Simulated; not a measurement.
## AlAs: band structure with revPBE

AlAs:

```
As Al
1.0
     0.00000    2.83040    2.83040
     2.83040    0.00000    2.83040
     2.83040    2.83040    0.00000
As Al
1 1
Direct
  0.75000 0.75000 0.75000
  0.00000 0.00000 0.00000
```

* Program: an electronic-structure code
* Task: band structure
* Functional: revPBE
* Potentials or basis: built-in PAW
* Cutoff: 420 eV (not typed: the program's choice for these potentials)
* k mesh: 8 × 8 × 8
* Occupations: fermi-dirac, width 0.05 eV
* Spin: no spin polarisation
* Path: [["G", "X", "W", "K", "G", "L", "U", "W", "L", "K"], ["U", "X"]]
* Points for each segment of the path: 14

- Pressure: 3.8 GPa
- Band gap on the k mesh: 1.50 eV, indirect (least direct gap 2.15 eV)
- Band gap along the path: 1.50 eV, indirect (least direct gap 2.15 eV)

Levels at the corners of the path, in eV from the valence-band top:
```tsv
point	band 5	band 6	band 7	band 8	band 9	band 10	band 11	band 12	band 13	band 14
Γ	-34.33	-11.84	0.00	0.00	0.00	2.15	4.33	4.33	4.33	9.02
X	-34.33	-9.87	-5.39	-2.16	-2.16	1.50	2.36	10.38	10.38	11.87
W	-34.33	-9.84	-5.05	-3.15	-2.80	4.37	5.69	5.76	6.12	10.66
K	-34.33	-9.91	-5.14	-3.39	-1.79	2.30	5.03	8.21	8.39	8.81
Γ	-34.33	-11.84	0.00	0.00	0.00	2.15	4.33	4.33	4.33	9.02
L	-34.33	-10.42	-5.53	-0.82	-0.82	2.22	4.71	4.71	7.85	11.32
U	-34.33	-9.91	-5.14	-3.39	-1.79	2.30	5.03	8.21	8.39	8.81
W	-34.33	-9.84	-5.05	-3.15	-2.80	4.37	5.69	5.76	6.12	10.66
L	-34.33	-10.42	-5.53	-0.82	-0.82	2.22	4.71	4.71	7.85	11.32
K	-34.33	-9.91	-5.14	-3.39	-1.79	2.30	5.03	8.21	8.39	8.81
U	-34.33	-9.91	-5.14	-3.39	-1.79	2.30	5.03	8.21	8.39	8.81
X	-34.33	-9.87	-5.39	-2.16	-2.16	1.50	2.36	10.38	10.38	11.87
```

It took 3.9 s on 2 threads of Arm Neoverse V2, with other jobs on the host, peak memory 0.3 GiB.

Caveat: the PAW data sets come from PBE, with cores solved anew for the run's functional, which leaves a small shift of forces and pressure. Expect the measured gap to be larger: semilocal functionals such as revPBE lack the derivative discontinuity.
